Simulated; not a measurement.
A run of the program is set up as follows.

The input input.yaml:

```yaml
crystal:
  lattice:
    - [2.9121517351, 0.0, 0.0]
    - [-1.4560758676, 2.5219973823, 0.0]
    - [0.0, 0.0, 10.55527]
  atoms:
    - { symbol: Ni, position: [0.0, 0.0, 0.5] }
    - { symbol: Ni, position: [0.0, 0.0, 0.0] }
    - { symbol: O, position: [0.3333333333, 0.6666666667, 0.589079] }
    - { symbol: O, position: [0.3333333333, 0.6666666667, 0.910921] }
    - { symbol: O, position: [0.6666666667, 0.3333333333, 0.410921] }
    - { symbol: O, position: [0.6666666667, 0.3333333333, 0.089079] }
hamiltonian:
  xc: pbe
  pseudopotentials: { kind: paw }
magnetization:
  spin_polarized: true
  initial_magnetization: 0.0
  spin_locking: { lock_magnetization: hard }
kpoints:
  mp_grid: { grid: [9, 9, 2] }
scf:
  occupations: { method: fermi_dirac, width: 0.05 }
  lower_state_search: "off"
output:
  forces: true
  stress: true
  eigenvalues: true
```

Potentials or basis: built-in PAW.

Run with:

```sh
$ dft run input.yaml --threads 2 --pin off --max-ram 5632MiB --backend cpu --events-out ev --progress --plain --runs-dir out
```

Predict the largest force.

0.598 eV/Å.

Estimate the pressure.

-9.7 GPa.

Stress tensor (GPa, compression positive):
```
-12.41   0.00   0.00
  0.00 -12.41   0.00
  0.00   0.00  -4.40
```

Caveat: the pressure holds a Pulay correction of +0.7 GPa for the finite cutoff; the total moment is fixed, so each spin has its own Fermi level; the thresholds are loose for stress.

Cost: the PBE single point behind this (6 atoms in its input) needed 2.1 s (wall time) on 2 threads of Intel Xeon Platinum 8488C (Sapphire Rapids), with a peak memory of 0.45 GiB. The host was shared, and the program was a development build.
